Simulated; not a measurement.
**ScAl (Pm-3m), symmetry broken, then relaxed**

All numbers below come from an electronic-structure code, DFT PBEsol, scalar-relativistic, plane waves, PAW. Settings: plane waves to 420 eV, k-mesh 10×10×10 (Γ-centred), Gaussian smearing 0.15 eV. No spin polarisation. Energies are free energies at this smearing, counted from the undisturbed cell; pressure is positive in compression.

Zero of the scan (relaxed at this level; it needn't be the usual structure):

```
Sc Al
1.0
     3.34440    0.00000    0.00000
     0.00000    3.34440    0.00000
     0.00000    0.00000    3.34440
Sc Al
1 1
Direct
  0.50000 0.50000 0.50000
  0.00000 0.00000 0.00000
```

The atoms are displaced (Å, in the unstrained cell):

```
atom ux uy uz
 Sc1   0.007  -0.008   0.004
 Al2  -0.007   0.008  -0.004
```

The cell is strained by (-0.0219, 0.0108, 0.0111, 0.0189, 0.0471, 0.0160) (xx, yy, zz, yz, xz, xy; engineering shear). Cell and atoms are then relaxed.

**Question.** Does the relaxation return to the undisturbed structure?

**Answer.** Yes (up to a choice of domain or origin): same space group and volume, and an energy 0.0 meV/atom from it. The disturbance itself cost 17.6 meV/atom. The final space group reads Pm-3m (tolerance 0.05 Å) and the volume changes by 0.02 %.

Final structure:

```yaml
crystal:
  lattice:
    - [3.34191, 0.00007, 0.00024]
    - [0.00004, 3.34572, 0.00005]
    - [0.00014, 0.00005, 3.34635]
  atoms:
    - { symbol: Sc, position: [0.50000, 0.50000, 0.50000] }
    - { symbol: Al, position: [0.00000, 0.00000, 0.00000] }
```

The relaxation, step by step (energy from the first step; small jumps at an unchanged geometry come where the plane waves are selected anew for the new cell):

| step | ΔE (meV/atom) | largest force component (eV/Å) | pressure (GPa) |
| --- | --- | --- | --- |
| 1 | 0.0 | 0.090 | 0.40 |
| 2 | -8.4 | 0.072 | 0.62 |
| 3 | -17.2 | 0.002 | -0.32 |
| 4 | -17.5 | 0.000 | -0.07 |
| 5 | -17.6 | 0.000 | 0.00 |
| 6 | -17.6 | 0.000 | 0.00 |

Frames along the relaxation (Å, eV/Å):

```xyz
2
Lattice="3.271 0.027 0.079 0.027 3.380 0.032 0.079 0.032 3.382" Properties=species:S:1:pos:R:3:forces:R:3 pbc="T T T" step=1
Sc    1.695    1.712    1.750   -0.067    0.090   -0.040
Al   -0.007    0.008   -0.004    0.067   -0.090    0.040
2
Lattice="3.302 -0.020 -0.053 -0.021 3.356 -0.022 -0.056 -0.022 3.359" Properties=species:S:1:pos:R:3:forces:R:3 pbc="T T T" step=2
Sc    1.606    1.662    1.638    0.072   -0.049    0.050
Al    0.006   -0.005    0.004   -0.072    0.049   -0.050
2
Lattice="3.323 0.004 0.002 0.004 3.359 0.003 0.001 0.003 3.365" Properties=species:S:1:pos:R:3:forces:R:3 pbc="T T T" step=3
Sc    1.664    1.683    1.685   -0.002   -0.002   -0.002
Al    0.000    0.000    0.000    0.002    0.002    0.002
2
Lattice="3.332 0.000 0.000 0.000 3.350 0.000 0.000 0.000 3.355" Properties=species:S:1:pos:R:3:forces:R:3 pbc="T T T" step=4
Sc    1.666    1.675    1.678    0.000    0.000    0.000
Al    0.000    0.000    0.000    0.000    0.000    0.000
2
Lattice="3.342 0.000 0.000 0.000 3.346 0.000 0.000 0.000 3.346" Properties=species:S:1:pos:R:3:forces:R:3 pbc="T T T" step=5
Sc    1.671    1.673    1.673    0.000    0.000    0.000
Al    0.000    0.000    0.000    0.000    0.000    0.000
2
Lattice="3.342 0.000 0.000 0.000 3.346 0.000 0.000 0.000 3.346" Properties=species:S:1:pos:R:3:forces:R:3 pbc="T T T" step=6
Sc    1.671    1.673    1.673    0.000    0.000    0.000
Al    0.000    0.000    0.000    0.000    0.000    0.000
```

Wall-clock times with 2 atoms in the input, where recorded: PBEsol single point (2 runs), 2.4 to 22 s each; PBEsol cell relaxation, 2.8 min. They ran on one thread of Intel Xeon Platinum 8259CL (Skylake/Cascade Lake). Launch command: `dft run input.yaml --threads 1 --pin off --max-ram 2560MiB --backend cpu --events-out ev --progress --plain --runs-dir out`. The times give a sense of scale, and aren't a controlled comparison. The hosts were shared, so the times are rough. The program was a development build.
